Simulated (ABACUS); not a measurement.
Crystal: LaMg.

```
CELL_PARAMETERS angstrom
3.96500 0.00000 0.00000
0.00000 3.96500 0.00000
0.00000 0.00000 3.96500
ATOMIC_POSITIONS crystal
La 0.50000 0.50000 0.50000
Mg 0.00000 0.00000 0.00000
```

```yaml
Program: ABACUS 3.10.1
Task: single point
Functional: PBE
Potentials_or_basis: PseudoDojo NC SR 0.4.1 PBE standard
Cutoff: 1510 eV
Density_cutoff: 6041 eV
Basis: plane waves
k_mesh: 7 × 7 × 7
Occupations: fermi-dirac, width 0.05 eV
Spin: no spin polarisation
```

On this cell: pressure 0.3 GPa; largest force zero by symmetry; band gap on the k mesh none (metal or under the smearing width).

The same run follows on a disturbed copy (atoms moved at random, drawn with an rms of 0.05 Å):

```xyz
2
Lattice="3.9650 0.0000 0.0000 0.0000 3.9650 0.0000 0.0000 0.0000 3.9650" Properties=species:S:1:pos:R:3 pbc="T T T"
La    2.0215    1.9338    2.0333
Mg    0.0084    0.0038    0.0587
```

Question: What does the disturbed cell give?

Answer: The energy (extrapolated to zero smearing) moves by +2.8 meV/atom; pressure 0.3 GPa; largest force 0.177 eV/Å; band gap on the k mesh none (metal or under the smearing width).

Forces on the atoms (eV/Å):
```
La  -0.087  0.152  0.021
Mg   0.087 -0.152 -0.021
```

Cost: of two timed runs behind this (PBE single point; inputs of 2 atoms), the shorter took 11 s of wall time and the longer 89 s, on 4 MPI ranks of Intel Xeon Platinum 8559C (Emerald Rapids). Launch command: `OMP_NUM_THREADS=1 mpirun -np 4 abacus > log`. The hosts were shared with other jobs, which can slow a run.
